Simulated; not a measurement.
MnCo (Pm-3m); total moment held at 5.44 μB.

```
Mn Co
1.0
     2.85360    0.00000    0.00000
     0.00000    2.85360    0.00000
     0.00000    0.00000    2.85360
Mn Co
1 1
Direct
  0.00000 0.00000 0.00000
  0.50000 0.50000 0.50000
```

Geometry: a structure from the Materials Project; nothing is relaxed.

Functional, mesh and filling: PBE, 13×13×13 k mesh, Fermi–Dirac smearing of 0.1 eV. PAW means the program on its default frozen-core files. Site moments are integrated in spheres about the atoms. Start moments (μB): Mn1 3.732, Co2 1.708.

The self-consistent cycle went as follows.

| iteration | Harris–Foulkes energy less the last (meV) | density residual (eV) | M (μB) | ∫|m| (μB) |
| --- | --- | --- | --- | --- |
| 1 | 344.762 | 3.8e-01 | 5.4400 | 5.4402 |
| 2 | 197.850 | 2.6e-01 | 5.4400 | 5.4460 |
| 3 | -192.051 | 3.6e+00 | 5.4400 | 5.4415 |
| 4 | 60.865 | 3.9e-02 | 5.4400 | 5.4541 |
| 5 | 3.699 | 2.6e-02 | 5.4400 | 5.4762 |
| 6 | -2.914 | 4.6e-02 | 5.4400 | 5.4869 |
| 7 | -0.035 | 2.5e-04 | 5.4400 | 5.4817 |
| 8 | -0.009 | 1.9e-04 | 5.4400 | 5.4817 |
| 9 | 0.004 | 5.0e-06 | 5.4400 | 5.4822 |
| 10 | 0.000 | 2.2e-07 | 5.4400 | 5.4821 |
| 11 | 0.000 | 4.4e-09 | 5.4400 | 5.4821 |

Site moments (μB): Mn1 3.28, Co2 1.98. Cell moment 5.44 μB.

The runs typed with the search for lower states off end where their start leads. These are results for the start and cell typed. The real compound can order otherwise, in a larger cell, or not at all, since semilocal functionals at zero temperature often overstate magnetism.

Cost: the run behind this (2 atoms in its input) took 8.8 s of wall time on one thread of Arm Neoverse V1, with a peak memory of 0.35 GiB. Command: `dft run input.yaml --threads 1 --pin off --max-ram 3072MiB --backend cpu --events-out ev --progress --plain --runs-dir out`. The host was shared, and the program was a development build.
